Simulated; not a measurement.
SrAs2Pd2:

```
Pd Sr As
1.0
    -2.19903    2.19903    5.15455
     2.19903   -2.19903    5.15455
     2.19903    2.19903   -5.15455
Pd Sr As
2 1 2
Direct
  0.25000 0.75000 0.50000
  0.75000 0.25000 0.50000
  0.00000 0.00000 0.00000
  0.37621 0.37621 0.00000
  0.62379 0.62379 0.00000
```

The cell is a database's computed one.

| Quantity | Value |
| --- | --- |
| Program | unnamed code |
| Task | relaxation of cell and atoms |
| Functional | revPBE |
| Dispersion | D3(BJ) |
| Potentials or basis | built-in PAW |
| Cutoff | 420 eV (not typed: the program's choice for these potentials) |
| k mesh | 9 × 9 × 9 |
| Occupations | fermi-dirac, width 0.05 eV |
| Spin | no spin polarisation |

At the start: volume 19.94 Å³/atom.

Task: Where does the relaxation end?

Result: It ends after 5 steps and the volume is 19.05 Å³/atom (-4.5 %); space group I4/mmm (No. 139, to 0.05 Å).

Step by step:
```
step  energy change (eV)  largest force (eV/Å)  volume (Å³)
   1              0.0000                0.0901        99.70
   2             -0.0554                0.1661        94.56
   3             -0.0583                0.0384        95.29
   4             -0.0585                0.0004        95.24
   5             -0.0574                0.0006        95.24
```

Final structure:
```cif
data_structure
_symmetry_space_group_name_H-M 'P 1'
_symmetry_Int_Tables_number 1
_cell_length_a 5.9505
_cell_length_b 5.9505
_cell_length_c 5.9505
_cell_angle_alpha 137.449
_cell_angle_beta 137.449
_cell_angle_gamma 61.749
_cell_volume 95.24
loop_
_atom_site_label
_atom_site_type_symbol
_atom_site_fract_x
_atom_site_fract_y
_atom_site_fract_z
_atom_site_occupancy
Pd1 Pd 0.25000 0.75000 0.50000 1
Pd2 Pd 0.75000 0.25000 0.50000 1
Sr1 Sr 0.00000 0.00000 0.00000 1
As1 As 0.37907 0.37907 0.00000 1
As2 As 0.62093 0.62093 0.00000 1
```

Caveat: the plane-wave basis is chosen anew once the cell has moved, so the energies of steps on either side of that aren't comparable; the PAW data sets come from PBE, with cores solved anew for the run's functional, which leaves a small shift of forces and pressure.

Run time: the revPBE+D3(BJ) cell relaxation behind this (5 atoms in its input) needed 25 s (wall time) on 2 threads of AMD EPYC 7R13 (Zen 3), with a peak memory of 0.65 GiB. Launch command: `dft run input.yaml --threads 2 --pin off --max-ram 5632MiB --backend cpu --events-out ev --progress --plain --runs-dir out`. The host was shared, so the time is rough. The program was a development build.
